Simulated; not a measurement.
**V2O5: starts and ends of a spin-polarised SCF**

Is V2O5 magnetic at this level, in which order, and do all starts find it? Single-point runs from several starts follow. V2O5 is taken in the coordinates of a database entry, unrelaxed (space group Pmn2_1), 14 atoms in the cell. Source: COD entry 1011225, which need not be the ambient phase.

Method: DFT PBE+U, PAW, plane waves, scalar-relativistic; U − J = 2.2 eV on V d.

### 1 The starting structure

The structure is orthorhombic, space group Pmn2_1 (No. 31). The conventional cell has a = 11.480 Å, b = 4.360 Å, c = 3.555 Å, α = 90.00°, β = 90.00°, γ = 90.00°. V (site symmetry 1) has 5 O at 1.60 to 2.01 Å as nearest neighbours. O (site symmetry 1) is surrounded by 1 V at 1.60 Å. Around O (site symmetry m) lie 2 V at 1.76 Å. Around O (site symmetry 1) lie 3 V at 1.74 to 2.01 Å.

Structure file:

```xyz
14
Lattice="11.4800 0.0000 0.0000 0.0000 4.3600 0.0000 0.0000 0.0000 3.5550" Properties=species:S:1:pos:R:3 pbc="T T T"
V     1.6761    0.3924    0.0000
V     4.0639    3.9676    1.7775
V     9.8039    0.3924    0.0000
V     7.4161    3.9676    1.7775
O     1.7794    1.9620    3.2706
O     3.9606    2.3980    1.4931
O     9.7006    1.9620    3.2706
O     7.5194    2.3980    1.4931
O     5.7400    3.6188    2.1686
O     0.0000    0.7412    0.3911
O     2.2386    0.1744    1.6353
O     3.5014    4.1856    3.4128
O     9.2414    0.1744    1.6353
O     7.9786    4.1856    3.4128
```

Labels such as O14 number the atoms in the order of the input file.

Planned first: parallel moments, plain SCF; opposed moments +--+, plain SCF; no spin polarisation; spin on, no moments given (the program may seed its own), plain SCF. What is tried next depends on their ends.

A plain SCF has the search for lower states switched off and ends at the first converged state. 

The total moment includes the space between the atomic spheres.

### 2 Parallel moments, plain SCF

input.yaml reads:

```yaml
crystal:
  lattice:
    - [11.48, 0.0, 0.0]
    - [0.0, 4.36, 0.0]
    - [0.0, 0.0, 3.555]
  atoms:
    - { symbol: V, position: [0.146, 0.09, 0.0], spin: 2.0 }
    - { symbol: V, position: [0.354, 0.91, 0.5], spin: 2.0 }
    - { symbol: V, position: [0.854, 0.09, 0.0], spin: 2.0 }
    - { symbol: V, position: [0.646, 0.91, 0.5], spin: 2.0 }
    - { symbol: O, position: [0.155, 0.45, 0.92] }
    - { symbol: O, position: [0.345, 0.55, 0.42] }
    - { symbol: O, position: [0.845, 0.45, 0.92] }
    - { symbol: O, position: [0.655, 0.55, 0.42] }
    - { symbol: O, position: [0.5, 0.83, 0.61] }
    - { symbol: O, position: [0.0, 0.17, 0.11] }
    - { symbol: O, position: [0.195, 0.04, 0.46] }
    - { symbol: O, position: [0.305, 0.96, 0.96] }
    - { symbol: O, position: [0.805, 0.04, 0.46] }
    - { symbol: O, position: [0.695, 0.96, 0.96] }
magnetization:
  spin_polarized: true
hamiltonian:
  xc: pbe
  pseudopotentials: { kind: paw }
  hubbard: { sites: [{ species: V, l: d, u_eff: 2.2 }] }
basis:
  ecutwfc: 420
kpoints:
  mp_grid: { grid: [2, 3, 4] }
scf:
  occupations: { method: fermi_dirac, width: 0.02 }
  lower_state_search: "off"
output:
  forces: true
  stress: true
```

Command:

```
$ dft run input.yaml --threads 4 --pin off --max-ram 9216MiB --backend cpu --events-out ev --progress --plain --runs-dir out
```

What it wrote (excerpt; [...] marks lines left out):

```text
V: projections on atomic orbitals take those of the free atom [Ne] 3s2 3p6 3d3 4s2, of charge +0.00 (hamiltonian.pseudopotentials.projection_atoms); the dataset's partial waves leave at most 5.8e-7 of an orbital's norm unspanned inside its sphere
O: projections on atomic orbitals take those of the free atom [He] 2s2 2p4, of charge +0.00 (hamiltonian.pseudopotentials.projection_atoms); the dataset's partial waves leave at most 1.9e-8 of an orbital's norm unspanned inside its sphere
[...]
Pseudopotentials: kind: paw
Pseudopotential: V, paw, valence charge 13, recommended cutoff 420 eV (normal), V.paw
Pseudopotential: O, paw, valence charge 6, recommended cutoff 420 eV (normal), O.paw
Functional definition: PBE
[...]
Crystal: 14 atoms, lattice volume = 177.938 Å³
Basis set: ecut = 420 eV, 3467 PW (Γ), exchange–correlation on 160×60×48 points (8 copies of the dense FFT grid, shifted against one another)
Bands: 74, of which v1, the nominal top of the filled ones, is band 56 counted from 1 (55 counted from 0)
Symmetry: 4 space group operations
Space group: Pmn21 (ITA 31), of the structure as read, at distance tolerance 5.6e-5 Å
Magnetic group: BNS 31.123 (UNI 221), of the structure as read, at distance tolerance 5.6e-5 Å
k-points: 12 of 24 (time reversal used)
[...]
Starting moments: Σ|m| = 8 μB on 4 of 14 sites
[...]
SCF iter   1: F=—  HF=-17317.396971 eV  |F-HF|=—  |Δ(HF+E_count)|=         —  Δρ=9.64e-2 (↑6.10e-2 ↓9.64e-2)  dr2=3.25e1  dr2_m=5.45e0  M=1.077 μB ∫|m|=5.855 μB  β_m=0.30  ethr=3.10e-3  ⟨swp⟩=6.0  Hψ=5964  notcnv=0
[...]
spin-set hold released at iteration 9 (site moments contracting): the magnetisation degrees of freedom join the quasi-Newton model from the next iteration; the mixer history was flushed
[...]
SCF iter  20: F=-17316.012476 eV  HF=-17316.012476 eV  |F-HF|=1.09e-11  |Δ(HF+E_count)|=   2.23e-9  Δρ=4.10e-7 (↑3.76e-7 ↓4.10e-7)  dr2=1.03e-9  dr2_m=7.92e-11  M=0.000 μB ∫|m|=0.000 μB  ethr=3.02e-12  ⟨swp⟩=1.0  Hψ=4238  notcnv=0
WARN: the starting moments were not kept: the SCF closed with an absolute magnetisation of 1.7e-5 μB, where they sum to 8 μB in size (4 sites). That is at most 0.1 of that sum. Measured as dr2_m measures the in/out step, that magnetisation stands 2.9e-11 eV from none, at or under the [...]
SCF converged after 20 iterations
Magnetization: 0.0000 μB (56.0000 up, 56.0000 down)
Absolute magnetization: 0.0000 μB (∫|ρ↑−ρ↓|, with the PAW one-centre terms)
Spin contamination: 0.0000 ħ² per cell (⟨S²⟩ above its minimum at these occupations)
[...]
Free energy (F): -17316.012476 eV
[...]
E sigma→0 (E₀):  -17316.012476 eV
Fermi energy:    6.146338 eV
[...]
--- Forces (eV/Å), atoms counted from 1 ---
  atom   1  V     -0.13988080     2.69183252    -2.10589273
  atom   2  V      0.13988080    -2.69183252    -2.10589273
  atom   3  V      0.13988080     2.69183252    -2.10589273
  atom   4  V     -0.13988080    -2.69183252    -2.10589273
  atom   5  O      1.04348134     1.08291960     0.22557833
  atom   6  O     -1.04348134    -1.08291960     0.22557833
  atom   7  O     -1.04348134     1.08291960     0.22557833
  atom   8  O      1.04348134    -1.08291960     0.22557833
[...]
--- Stress (GPa, compression-positive) ---
       28.024927      -0.000000      -0.000000
       -0.000000       2.005634       0.000000
       -0.000000       0.000000      16.606379
  P = ⅓ Tr σ = 15.5456 GPa (155.456 kbar)
Occupation matrices written to <dir>
```

Run time: 20 s. Hardware: 4 threads of Arm Neoverse V1, shared host; peak memory 0.73 GiB.

The state reached is non-magnetic, a gap of 1.66 eV on the k-mesh.

### 3 Opposed moments +--+, plain SCF

Edit input.yaml of step 2 so:

```diff
@@ -7,4 +7,4 @@
     - { symbol: V, position: [0.146, 0.09, 0.0], spin: 2.0 }
-    - { symbol: V, position: [0.354, 0.91, 0.5], spin: 2.0 }
-    - { symbol: V, position: [0.854, 0.09, 0.0], spin: 2.0 }
+    - { symbol: V, position: [0.354, 0.91, 0.5], spin: -2.0 }
+    - { symbol: V, position: [0.854, 0.09, 0.0], spin: -2.0 }
     - { symbol: V, position: [0.646, 0.91, 0.5], spin: 2.0 }
```

Command:

```
$ dft run input.yaml --threads 4 --pin off --max-ram 9216MiB --backend cpu --events-out ev --progress --plain --runs-dir out
```

What it wrote (excerpt; [...] marks lines left out):

```text
[... 14 lines as in an earlier run ...]
Symmetry: 2 space group operations
Space group: Pc (ITA 7), of the structure as read, at distance tolerance 5.6e-5 Å
Magnetic group: BNS 31.125 (UNI 223), of the structure as read, at distance tolerance 5.6e-5 Å
[... 7 lines as in an earlier run ...]
Starting moments: Σ|m| = 8 μB on 4 of 14 sites
Starting magnetic order: altermagnet, d-wave, planar spin-momentum locking; spin-degenerate planes through Γ normal to [0 0 1], [1 0 0] of the run's lattice
[... 2 lines as in an earlier run ...]
SCF iter   1: F=—  HF=-17317.488598 eV  |F-HF|=—  |Δ(HF+E_count)|=         —  Δρ=8.04e-2 (↑8.04e-2 ↓8.04e-2)  dr2=2.85e1  dr2_m=5.85e0  M=-0.000 μB ∫|m|=5.390 μB  β_m=0.30  ethr=3.10e-3  ⟨swp⟩=5.9  Hψ=5835  notcnv=0  defer=75
[...]
[... 1 line as in an earlier run ...]
[...]
spin-set hold released at iteration 9 (site moments contracting): the magnetisation degrees of freedom join the quasi-Newton model from the next iteration; the mixer history was flushed
[...]
SCF iter  22: F=-17316.012476 eV  HF=-17316.012476 eV  |F-HF|=6.95e-10  |Δ(HF+E_count)|=  5.42e-10  Δρ=3.54e-7 (↑3.54e-7 ↓3.49e-7)  dr2=8.00e-10  dr2_m=1.69e-11  M=0.000 μB ∫|m|=0.000 μB  ethr=1.00e-12  ⟨swp⟩=1.0  Hψ=4124  notcnv=0
WARN: the starting moments were not kept: the SCF closed with an absolute magnetisation of 1.4e-5 μB, where they sum to 8 μB in size (4 sites). That is at most 0.1 of that sum. Measured as dr2_m measures the in/out step, that magnetisation stands 2.6e-11 eV from none, at or under the [...]
SCF converged after 22 iterations
Magnetization: 0.0000 μB (56.0000 up, 56.0000 down)
Absolute magnetization: 0.0000 μB (∫|ρ↑−ρ↓|, with the PAW one-centre terms)
Spin contamination: 0.0000 ħ² per cell (⟨S²⟩ above its minimum at these occupations)
[...]
Free energy (F): -17316.012476 eV
[...]
E sigma→0 (E₀):  -17316.012476 eV
Fermi energy:    6.146337 eV
[... 38 lines left out: energy terms, forces, stress ...]
Occupation matrices written to <dir>
```

It took 23 s on 4 threads of Arm Neoverse V1, shared host; peak memory 0.74 GiB.

This is the state of step 2 again (non-magnetic), after 22 iterations.

### 4 No spin polarisation

Edit input.yaml of step 3 so:

```diff
@@ -6,6 +6,6 @@
   atoms:
-    - { symbol: V, position: [0.146, 0.09, 0.0], spin: 2.0 }
-    - { symbol: V, position: [0.354, 0.91, 0.5], spin: -2.0 }
-    - { symbol: V, position: [0.854, 0.09, 0.0], spin: -2.0 }
-    - { symbol: V, position: [0.646, 0.91, 0.5], spin: 2.0 }
+    - { symbol: V, position: [0.146, 0.09, 0.0] }
+    - { symbol: V, position: [0.354, 0.91, 0.5] }
+    - { symbol: V, position: [0.854, 0.09, 0.0] }
+    - { symbol: V, position: [0.646, 0.91, 0.5] }
     - { symbol: O, position: [0.155, 0.45, 0.92] }
@@ -20,4 +20,2 @@
     - { symbol: O, position: [0.695, 0.96, 0.96] }
-magnetization:
-  spin_polarized: true
 hamiltonian:
```

Command:

```
$ dft run input.yaml --threads 4 --pin off --max-ram 9216MiB --backend cpu --events-out ev --progress --plain --runs-dir out
```

What it wrote (excerpt; [...] marks lines left out):

```text
[... 13 lines as in an earlier run ...]
Bands: 70, of which v1, the nominal top of the filled ones, is band 56 counted from 1 (55 counted from 0)
[... 8 lines as in an earlier run ...]
[...]
[... 2 lines as in an earlier run ...]
SCF iter   1: F=—  HF=-17320.441999 eV  |F-HF|=—  |Δ(HF+E_count)|=         —  Δρ=9.77e-2  dr2=2.27e1  ethr=3.10e-3  ⟨swp⟩=5.7  Hψ=2806  notcnv=0  defer=17
[...]
SCF iter  13: F=-17316.012476 eV  HF=-17316.012476 eV  |F-HF|=1.32e-8  |Δ(HF+E_count)|=   1.78e-7  Δρ=5.63e-6  dr2=5.28e-8  ethr=8.93e-11  ⟨swp⟩=4.0  Hψ=2638  notcnv=0
[...]
SCF converged after 13 iterations
Free energy (F): -17316.012476 eV
[...]
E sigma→0 (E₀):  -17316.012476 eV
Fermi energy:    6.146321 eV
[... 38 lines left out: energy terms, forces, stress ...]
Occupation matrices written to <dir>
```

It took 10 s on 4 threads of Arm Neoverse V1, shared host; peak memory 0.61 GiB.

Nothing new: the 13 iterations lead to the state found in step 2 (non-magnetic).

### 5 Spin on, no moments given (the program may seed its own), plain SCF

Edit input.yaml of step 4 so:

```diff
@@ -34 +34,3 @@
   stress: true
+magnetization:
+  spin_polarized: true
```

Command:

```
$ dft run input.yaml --threads 4 --pin off --max-ram 9216MiB --backend cpu --events-out ev --progress --plain --runs-dir out
```

What it wrote (excerpt; [...] marks lines left out):

```text
[... 2 lines as in an earlier run ...]
band count auto-derived: 76 (N_el = 112.0; filled up to band 56; 70 by the electrons, moments and atoms)
[... 11 lines as in an earlier run ...]
Bands: 76, of which v1, the nominal top of the filled ones, is band 56 counted from 1 (55 counted from 0)
[... 11 lines as in an earlier run ...]
SCF iter   1: F=—  HF=-17320.595368 eV  |F-HF|=—  |Δ(HF+E_count)|=         —  Δρ=5.03e-2 (↑5.03e-2 ↓5.03e-2)  dr2=2.43e1  dr2_m=0.00e0  M=0.000 μB ∫|m|=0.000 μB  β_m=0.30  ethr=3.10e-3  ⟨swp⟩=5.3  Hψ=2952  notcnv=0  defer=59
[...]
[... 1 line as in an earlier run ...]
[...]
SCF iter  18: F=-17316.012476 eV  HF=-17316.012476 eV  |F-HF|=4.18e-9  |Δ(HF+E_count)|=   7.50e-8  Δρ=6.45e-7 (↑6.45e-7 ↓6.45e-7)  dr2=3.72e-9  dr2_m=0.00e0  M=0.000 μB ∫|m|=0.000 μB  ethr=8.93e-11  ⟨swp⟩=3.0  Hψ=2216  notcnv=0
[...]
SCF converged after 18 iterations
Magnetization: 0.0000 μB (56.0000 up, 56.0000 down)
Absolute magnetization: 0.0000 μB (∫|ρ↑−ρ↓|)
Spin contamination: 0.0000 ħ² per cell (⟨S²⟩ above its minimum at these occupations)
[...]
Free energy (F): -17316.012476 eV
[...]
E sigma→0 (E₀):  -17316.012476 eV
Fermi energy:    6.146330 eV
[... 38 lines left out: energy terms, forces, stress ...]
Occupation matrices written to <dir>
```

It took 12 s on 4 threads of Arm Neoverse V1, shared host; peak memory 0.73 GiB.

Nothing new: the 18 iterations lead to the state found in step 2 (non-magnetic).

### 6 Parallel moments scaled by 1.5, plain SCF

Edit input.yaml of step 5 so:

```diff
@@ -6,6 +6,6 @@
   atoms:
-    - { symbol: V, position: [0.146, 0.09, 0.0] }
-    - { symbol: V, position: [0.354, 0.91, 0.5] }
-    - { symbol: V, position: [0.854, 0.09, 0.0] }
-    - { symbol: V, position: [0.646, 0.91, 0.5] }
+    - { symbol: V, position: [0.146, 0.09, 0.0], spin: 3.0 }
+    - { symbol: V, position: [0.354, 0.91, 0.5], spin: 3.0 }
+    - { symbol: V, position: [0.854, 0.09, 0.0], spin: 3.0 }
+    - { symbol: V, position: [0.646, 0.91, 0.5], spin: 3.0 }
     - { symbol: O, position: [0.155, 0.45, 0.92] }
@@ -20,2 +20,4 @@
     - { symbol: O, position: [0.695, 0.96, 0.96] }
+magnetization:
+  spin_polarized: true
 hamiltonian:
@@ -34,3 +36 @@
   stress: true
-magnetization:
-  spin_polarized: true
```

Command:

```
$ dft run input.yaml --threads 4 --pin off --max-ram 9216MiB --backend cpu --events-out ev --progress --plain --runs-dir out
```

What it wrote (excerpt; [...] marks lines left out):

```text
[... 24 lines as in an earlier run ...]
Starting moments: Σ|m| = 12 μB on 4 of 14 sites
[... 2 lines as in an earlier run ...]
SCF iter   1: F=—  HF=-17314.791092 eV  |F-HF|=—  |Δ(HF+E_count)|=         —  Δρ=1.11e-1 (↑6.91e-2 ↓1.11e-1)  dr2=4.76e1  dr2_m=6.59e0  M=2.993 μB ∫|m|=8.614 μB  β_m=0.30  ethr=3.10e-3  ⟨swp⟩=6.0  Hψ=6099  notcnv=0
[...]
[... 1 line as in an earlier run ...]
[...]
spin-set hold released at iteration 2 (the charge has settled, or the pull on large starting moments outlasts its swing): the magnetisation degrees of freedom join the quasi-Newton model from the next iteration; the mixer history was flushed
[...]
SCF iter  16: F=-17316.012476 eV  HF=-17316.012476 eV  |F-HF|=8.88e-10  |Δ(HF+E_count)|=   1.50e-8  Δρ=8.29e-7 (↑5.09e-7 ↓8.29e-7)  dr2=2.91e-9  dr2_m=1.06e-10  M=0.000 μB ∫|m|=0.000 μB  ethr=2.20e-11  ⟨swp⟩=1.1  Hψ=4649  notcnv=0
WARN: the starting moments were not kept: the SCF closed with an absolute magnetisation of 3.1e-5 μB, where they sum to 12 μB in size (4 sites). That is at most 0.1 of that sum. Measured as dr2_m measures the in/out step, that magnetisation stands 1.0e-10 eV from none, at or under the [...]
SCF converged after 16 iterations
Magnetization: 0.0000 μB (56.0000 up, 56.0000 down)
Absolute magnetization: 0.0000 μB (∫|ρ↑−ρ↓|, with the PAW one-centre terms)
Spin contamination: 0.0000 ħ² per cell (⟨S²⟩ above its minimum at these occupations)
[...]
Free energy (F): -17316.012476 eV
[...]
E sigma→0 (E₀):  -17316.012476 eV
Fermi energy:    6.146334 eV
[... 38 lines left out: energy terms, forces, stress ...]
Occupation matrices written to <dir>
```

Run time: 17 s. Hardware: 4 threads of Arm Neoverse V1, shared host; peak memory 0.73 GiB.

This is the state of step 2 again (non-magnetic), after 16 iterations.

### 7 The runs side by side

| step | iterations | state | moments of V1 V2 V3 V4 (μB) | total (μB) | gap (eV) | pressure (GPa) | above lowest (meV/atom) |
| --- | --- | --- | --- | --- | --- | --- | --- |
| 2 | 20 | 1 | 0.00 0.00 0.00 0.00 | 0.00 | 1.66 | 15.5 | 0.0 |
| 3 | 22 | 1 | 0.00 0.00 0.00 0.00 | 0.00 | 1.66 | 15.5 | 0.0 |
| 4 | 13 | 1 | 0.00 0.00 0.00 0.00 | 0.00 | 1.66 | 15.5 | 0.0 |
| 5 | 18 | 1 | 0.00 0.00 0.00 0.00 | 0.00 | 1.66 | 15.5 | 0.0 |
| 6 | 16 | 1 | 0.00 0.00 0.00 0.00 | 0.00 | 1.66 | 15.5 | 0.0 |

States are numbered from the lowest. Starts by step: 2 parallel moments, plain SCF; 3 opposed moments +--+, plain SCF; 4 no spin polarisation; 5 spin on, no moments given (the program may seed its own), plain SCF; 6 parallel moments scaled by 1.5, plain SCF.

The 5 runs of this session took 82 s in all, from 10 s to 23 s each.

Decimal logarithm of the largest residual (eV) by iteration, counted through all cycles of a run:

| iteration | step 2 | step 3 | step 4 | step 5 | step 6 |
| --- | --- | --- | --- | --- | --- |
| 1 | 1.5 | 1.5 | 1.4 | 1.4 | 1.7 |
| 2 | 0.9 | 0.9 | 1.1 | 0.9 | 1.3 |
| 3 | 0.6 | 0.6 | 0.6 | 0.6 | 0.7 |
| 4 | 0.2 | 0.2 | 0.1 | 1.0 | 0.5 |
| 5 | 0.0 | 0.0 | -0.7 | 0.4 | -0.5 |
| 7 | -0.4 | -0.4 | -1.9 | 0.5 | -1.2 |
| 9 | -0.7 | -0.7 | -3.4 | -1.6 | -2.3 |
| 11 | -1.6 | -1.7 | -5.3 | -1.8 | -4.8 |
| 12 | -1.1 | -1.6 | -6.5 | -2.9 | -5.2 |
| 14 | -3.5 | -3.1 | - | -4.6 | -6.7 |
| 16 | -5.2 | -4.7 | - | -6.1 | -8.5 |
| 18 | -6.8 | -6.6 | - | -8.4 | - |
| 20 | -9.0 | -8.7 | - | - | - |
| 22 | - | -9.1 | - | - | - |

### 8 Summary of results

```
         quantity                    value
  distinct states  1 from 5 converged runs
     lowest state             non-magnetic
     total moment         0.00 μB per cell
gap on the k-mesh                  1.66 eV
         pressure                 15.5 GPa
    largest force               3.815 eV/Å
```

In words: The 5 converged runs end in 1 distinct state. Spin polarisation gains nothing here: every starting moment dies out. These are lowest states among those tried, not proven ground states. Forces or pressure are large in this cell, so the entry is far from the computed equilibrium and may be faulty or of a sample under other conditions, or the chosen U doesn't suit it.
